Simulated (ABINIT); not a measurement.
# B2W (P-1) in ABINIT: single point with PBEsol

Aim: the single point of B2W with PBEsol.

Program: ABINIT 10.8.3 (patched build). These are calculated values, not measurements. Logs are shortened: lines on timing, memory, paths and dates and some standing lists are left out, and cuts for length are marked. The log counts tension as positive stress, the text compression.

## Step 1: The cell of the first run

The typed cell holds 3 atoms: a = 2.997 Å, b = 3.022 Å, c = 3.047 Å, α = 88.02°, β = 90.18°, γ = 119.08°.

## Step 2: Single point, PBEsol (cell strained at random)

Contents of run.abi:

```
# Pseudopotentials
pp_dirpath "./"
pseudos "W.upf, B.upf"

# Structure
acell 3*1.0 Angstrom
rprim
     2.9964790000     0.0169570000    -0.0050120000
    -1.4835550000     2.6317050000     0.0520890000
    -0.0050610000     0.0578230000     3.0462740000
ntypat 2
znucl 74 5
natom 3
typat 1 2 2
xcart
     0.0000000000     0.0000000000     0.0000000000
     2.8357302668     1.7337314376     2.9048088901
     0.0137178366     3.3807839729     2.9407773072
chkprim 0
chksymtnons 0
tolsym 1.0e-6

# Plane-wave basis
ecut 34.0

# k points
kptopt 1
ngkpt 8 8 7
nshiftk 1
shiftk 0.0 0.0 0.0

# Exchange and correlation
ixc -116133

# Bands and occupations
nband 14
occopt 3
tsmear 0.00183747

# SCF cycle
nstep 100
tolvrs 1.0e-10

# Output
iomode 3
prtwf 0
prtden 0
prteig 0
prtebands 0
```

Potentials or basis: PseudoDojo NC SR PBEsol v0.4 stringent.

On the command line:

```
$ abinit run.abi > log 2>&1
```

run.abo:

```text
.Version 10.8.3 of ABINIT
 Symmetries : space group P-1 (#  2); Bravais aP (primitive triclinic)
================================================================================
 Values of the parameters that define the memory need of the present run
     intxc =       0    ionmov =       0      iscf =       7    lmnmax =       8
     lnmax =       8     mgfft =      32  mpssoang =       4    mqgrid =    3001
     natom =       3  nloc_mem =       1    nspden =       1   nspinor =       1
    nsppol =       1      nsym =       2    n1xccc =    2501    ntypat =       2
    occopt =       3   xclevel =       2
       mpw =        1566          nfft =       28800          nkpt =         226
================================================================================
================================================================================

--------------------------------------------------------------------------------
------------- Echo of variables that govern the present computation ------------
--------------------------------------------------------------------------------
 -outvars: echo values of preprocessed input variables --------
            acell      1.8897261259E+00  1.8897261259E+00  1.8897261259E+00 Bohr
              amu      1.83850000E+02  1.08110000E+01
          chkprim           0
      chksymtnons           0
             ecut      3.40000000E+01 Hartree
                       outvar_i_n : Printing only first  50 k-points.
              ixc     -116133
                       outvar_i_n : Printing only first  50 k-points.
         kptrlatt        8    0    0      0    8    0      0    0    7
          kptrlen      4.03036793E+01
            natom           3
            nband          14
            ngfft          30      30      32
             nkpt         226
            nstep         100
             nsym           2
           ntypat           2
                       prtocc : prtvol=0, do not print more k-points.
           occopt           3
           prtden           0
        prtebands           0
           prteig           0
            prtwf           0
            rprim      2.9964790000E+00  1.6957000000E-02 -5.0120000000E-03
                      -1.4835550000E+00  2.6317050000E+00  5.2089000000E-02
                      -5.0610000000E-03  5.7823000000E-02  3.0462740000E+00
          spgroup           2
           tolsym      1.00000000E-06
           tolvrs      1.00000000E-10
           tsmear      1.83747000E-03 Hartree
            typat      1  2  2
                       outvars : Printing only first  50 k-points.
           xangst      0.0000000000E+00  0.0000000000E+00  0.0000000000E+00
                       1.5006038330E+00  9.1745116688E-01  1.5371586667E+00
                       7.2591670331E-03  1.7890338331E+00  1.5561923333E+00
            xcart      0.0000000000E+00  0.0000000000E+00  0.0000000000E+00
                       2.8357302678E+00  1.7337314393E+00  2.9048088921E+00
                       1.3717837595E-02  3.3807839746E+00  2.9407773092E+00
             xred      0.0000000000E+00  0.0000000000E+00  0.0000000000E+00
                       6.6666666658E-01  3.3333333341E-01  5.0000000000E-01
                       3.3333333342E-01  6.6666666659E-01  5.0000000000E-01
            znucl       74.00000    5.00000

================================================================================

 chkinp: Checking input parameters for consistency.

================================================================================
== DATASET  1 ==================================================================

--- !DatasetInfo
iteration_state: {dtset: 1, }
dimensions: {natom: 3, nkpt: 226, mband: 14, nsppol: 1, nspinor: 1, nspden: 1, mpw: 1566, }
cutoff_energies: {ecut:  34.0, pawecutdg:  -1.0, }
electrons: {nelect:   2.00000000E+01, charge:   0.00000000E+00, occopt:   3.00000000E+00, tsmear:   1.83747000E-03, }
meta: {optdriver: 0, ionmov: 0, optcell: 0, iscf: 7, paral_kgb: 0, }
...

 Real(R)+Recip(G) space primitive vectors, cartesian coordinates (Bohr,Bohr^-1):
 R(1)=  5.6625247  0.0320441 -0.0094713  G(1)=  0.1760353  0.0992668 -0.0015918
 R(2)= -2.8035126  4.9732017  0.0984339  G(2)= -0.0011410  0.2005098 -0.0038079
 R(3)= -0.0095639  0.1092696  5.7566236  G(3)=  0.0003091 -0.0032652  0.1737754
 Unit cell volume ucvol=  1.6257024E+02 bohr^3
 Angles (23,13,12)=  8.80182256E+01  9.01848334E+01  1.19083873E+02 degrees

 getcut: wavevector=  0.0000  0.0000  0.0000  ngfft=  30  30  32
         ecut(hartree)=     34.000   => boxcut(ratio)=   2.00297

--- Pseudopotential description ------------------------------------------------
- pspini: atom type   1  psp file is ./W.upf
12 -116133 3 -1 1396                          pspcod,pspxc,lmax,lloc,mmax
     nproj     2     2     2     2

- pspini: atom type   2  psp file is ./B.upf
12 -116133 1 -1 1534                          pspcod,pspxc,lmax,lloc,mmax
     nproj     2     2     0     0

   3.58335207E+02                                ecore*ucvol(ha*bohr**3)
--------------------------------------------------------------------------------

================================================================================

--- !BeginCycle
iteration_state: {dtset: 1, }
solver: {iscf: 7, nstep: 100, nline: 4, wfoptalg: 0, }
tolerances: {tolvrs: 1.00E-10, }
...

     iter   Etot(hartree)      deltaE(h)  residm     vres2
 ETOT  1  -81.550786229351    -8.155E+01 1.812E-01 5.578E+02
 ETOT  2  -81.570769472350    -1.998E-02 1.190E-01 5.625E+02
 ETOT  3  -81.708331212655    -1.376E-01 3.100E-01 5.747E-01
 ETOT  4  -81.708568785724    -2.376E-04 1.723E-02 5.836E-02
 ETOT  5  -81.708582977524    -1.419E-05 1.124E-02 1.588E-03
 ETOT  6  -81.708583334529    -3.570E-07 1.327E-02 8.729E-05
 ETOT  7  -81.708583356332    -2.180E-08 4.890E-03 1.488E-06
 ETOT  8  -81.708583356705    -3.737E-10 5.054E-03 1.081E-08
 ETOT  9  -81.708583356709    -3.709E-12 5.022E-03 2.771E-10
 ETOT 10  -81.708583356708     4.263E-13 4.393E-03 8.833E-12

 At SCF step   10       vres2   =  8.83E-12 < tolvrs=  1.00E-10 =>converged.

 Cartesian components of stress tensor (hartree/bohr^3)
  sigma(1 1)= -9.81829899E-04  sigma(3 2)=  2.75993131E-04
  sigma(2 2)= -7.64132614E-04  sigma(3 1)= -3.48157069E-05
  sigma(3 3)= -1.42751519E-03  sigma(2 1)=  8.13877022E-05

--- !ResultsGS
iteration_state: {dtset: 1, }
comment   : Summary of ground state results
lattice_vectors:
- [  5.6625247,   0.0320441,  -0.0094713, ]
- [ -2.8035126,   4.9732017,   0.0984339, ]
- [ -0.0095639,   0.1092696,   5.7566236, ]
lattice_lengths: [   5.66262,    5.70983,    5.75767, ]
lattice_angles: [ 88.018,  90.185, 119.084, ] # degrees, (23, 13, 12)
lattice_volume:   1.6257024E+02
convergence: {deltae:  4.263E-13, res2:  8.833E-12, residm:  4.393E-03, diffor: null, }
etotal    :  -8.17085834E+01
entropy   :   0.00000000E+00
fermie    :   7.27999110E-01
cartesian_stress_tensor: # hartree/bohr^3
- [ -9.81829899E-04,   8.13877022E-05,  -3.48157069E-05, ]
- [  8.13877022E-05,  -7.64132614E-04,   2.75993131E-04, ]
- [ -3.48157069E-05,   2.75993131E-04,  -1.42751519E-03, ]
pressure_GPa:   3.1122E+01
xred      :
- [  0.0000E+00,   0.0000E+00,   0.0000E+00,  W]
- [  6.6667E-01,   3.3333E-01,   5.0000E-01,  B]
- [  3.3333E-01,   6.6667E-01,   5.0000E-01,  B]
cartesian_forces: # hartree/bohr
- [ -0.00000000E+00,  -0.00000000E+00,  -0.00000000E+00, ]
- [  7.76719322E-05,  -9.22020247E-04,  -5.23897030E-04, ]
- [ -7.76719322E-05,   9.22020247E-04,   5.23897030E-04, ]
force_length_stats: {min:   0.00000000E+00, max:   1.06330728E-03, mean:   7.08871517E-04, }
...

 Integrated electronic density in atomic spheres:
 ------------------------------------------------
 Atom  Sphere_radius  Integrated_density
    1        2.00000         10.33981989
    2        2.00000          3.04050392
    3        2.00000          3.04050392
================================================================================

 ----iterations are completed or convergence reached----

 Mean square residual over all n,k,spin=   69.324E-07; max=  43.933E-04
 reduced coordinates (array xred) for    3 atoms
       0.000000000000      0.000000000000      0.000000000000
       0.666666666584      0.333333333413      0.500000000005
       0.333333333416      0.666666666587      0.499999999995
 rms dE/dt=  2.7268E-03; max dE/dt=  4.8547E-03; dE/dt below (all hartree)
    1       0.000000000000      0.000000000000      0.000000000000
    2      -0.000415235924      0.004854716151      0.003117369649
    3       0.000415235924     -0.004854716151     -0.003117369649

 cartesian coordinates (angstrom) at end:
    1      0.00000000000000     0.00000000000000     0.00000000000000
    2      1.50060383296687     0.91745116687526     1.53715866668567
    3      0.00725916703313     1.78903383312474     1.55619233331433

 cartesian forces (hartree/bohr) at end:
    1     -0.00000000000000    -0.00000000000000    -0.00000000000000
    2      0.00007767193215    -0.00092202024740    -0.00052389702991
    3     -0.00007767193215     0.00092202024740     0.00052389702991
 frms,max,avg= 5.0124786E-04 9.2202025E-04   0.000E+00  0.000E+00  0.000E+00 h/b

 cartesian forces (eV/Angstrom) at end:
    1     -0.00000000000000    -0.00000000000000    -0.00000000000000
    2      0.00399405133887    -0.04741218740861    -0.02693986844071
    3     -0.00399405133887     0.04741218740861     0.02693986844071
 frms,max,avg= 2.5775201E-02 4.7412187E-02   0.000E+00  0.000E+00  0.000E+00 e/A
 length scales=  1.889726125908  1.889726125908  1.889726125908 bohr
              =  1.000000000000  1.000000000000  1.000000000000 angstroms
 Fermi (or HOMO) energy (hartree) =   0.72800   Average Vxc (hartree)=  -0.53130
 Eigenvalues (hartree) for nkpt= 226  k points:
 kpt#   1, nband= 14, wtk=  0.00223, kpt=  0.0000  0.0000  0.0000 (reduced coord)
  -2.03673   -0.72595   -0.71720   -0.71617    0.10850    0.48777    0.49532    0.49906
   0.58905    0.73428    0.73849    0.84590    0.84698    0.85565
      occupation numbers for kpt#   1
   2.00000    2.00000    2.00000    2.00000    2.00000    2.00000    2.00000    2.00000
   2.00000    0.06352    0.00662    0.00000    0.00000    0.00000
 prteigrs : prtvol=0 or 1, do not print more k-points.

--- !EnergyTerms
iteration_state     : {dtset: 1, }
comment             : Components of total free energy in Hartree
kinetic             :  2.50783267455503E+01
hartree             :  8.89557536053346E+00
xc                  : -1.91600452954835E+01
Ewald energy        : -6.75622274319770E+01
psp_core            :  2.20418702595628E+00
local_psp           : -4.38456025257770E+01
non_local_psp       :  1.26816032000629E+01
internal            : -8.17081829211346E+01
'-kT*entropy'       : -4.00435573874075E-04
total_energy        : -8.17085833567085E+01
total_energy_eV     : -2.22340382133133E+03
band_energy         : -2.91979033148535E+00
...

 Cartesian components of stress tensor (hartree/bohr^3)
  sigma(1 1)= -9.81829899E-04  sigma(3 2)=  2.75993131E-04
  sigma(2 2)= -7.64132614E-04  sigma(3 1)= -3.48157069E-05
  sigma(3 3)= -1.42751519E-03  sigma(2 1)=  8.13877022E-05

-Cartesian components of stress tensor (GPa)         [Pressure=  3.1122E+01 GPa]
- sigma(1 1)= -2.88864329E+01  sigma(3 2)=  8.11999826E+00
- sigma(2 2)= -2.24815577E+01  sigma(3 1)= -1.02431346E+00
- sigma(3 3)= -4.19989468E+01  sigma(2 1)=  2.39450887E+00

== END DATASET(S) ==============================================================
================================================================================

 -outvars: echo values of variables after computation  --------
            acell      1.8897261259E+00  1.8897261259E+00  1.8897261259E+00 Bohr
           etotal     -8.1708583357E+01
            fcart     -0.0000000000E+00 -0.0000000000E+00 -0.0000000000E+00
                       7.7671932153E-05 -9.2202024740E-04 -5.2389702991E-04
                      -7.7671932153E-05  9.2202024740E-04  5.2389702991E-04
            rprim      2.9964790000E+00  1.6957000000E-02 -5.0120000000E-03
                      -1.4835550000E+00  2.6317050000E+00  5.2089000000E-02
                      -5.0610000000E-03  5.7823000000E-02  3.0462740000E+00
           strten     -9.8182989940E-04 -7.6413261429E-04 -1.4275151883E-03
                       2.7599313100E-04 -3.4815706947E-05  8.1387702223E-05
           xangst      0.0000000000E+00  0.0000000000E+00  0.0000000000E+00
                       1.5006038330E+00  9.1745116688E-01  1.5371586667E+00
                       7.2591670331E-03  1.7890338331E+00  1.5561923333E+00
             xred      0.0000000000E+00  0.0000000000E+00  0.0000000000E+00
                       6.6666666658E-01  3.3333333341E-01  5.0000000000E-01
                       3.3333333342E-01  6.6666666659E-01  5.0000000000E-01
 Calculation completed.
```

It took 2.7 min on 1 thread of Arm Neoverse V1, shared host; peak memory 0.13 GiB.

What came out:

* Free energy: -2223.4038 eV
* Pressure: 31.1 GPa
* Largest force: 0.055 eV/Å
* Band gap on the k mesh: none (metal or under the smearing width)
* Valence electrons inside the program's atomic spheres: W 10.34; B 3.04

Forces in eV/Å, atoms in the order of the input:
```
W    0.000  0.000  0.000
B    0.004 -0.047 -0.027
B   -0.004  0.047  0.027
```

Levels at points of the mesh, in eV from the Fermi level:
| k point | band 7 | band 8 | band 9 | band 10 | band 11 | band 12 | band 13 | band 14 |
| --- | --- | --- | --- | --- | --- | --- | --- | --- |
| (0.00, 0.00, 0.00) | -6.33 | -6.23 | -3.78 | 0.17 | 0.29 | 3.21 | 3.24 | 3.47 |
| (0.50, 0.00, 0.00) | -6.55 | -6.47 | -5.58 | -0.78 | 1.25 | 1.45 | 2.29 | 5.66 |
| (0.00, 0.50, 0.00) | -6.63 | -6.37 | -5.45 | -0.65 | 1.24 | 1.49 | 2.24 | 5.59 |
| (0.50, 0.50, 0.00) | -6.60 | -6.46 | -5.74 | -0.87 | 1.36 | 1.39 | 2.22 | 5.76 |

The run has no spin-orbit coupling, so splittings on W are missing.
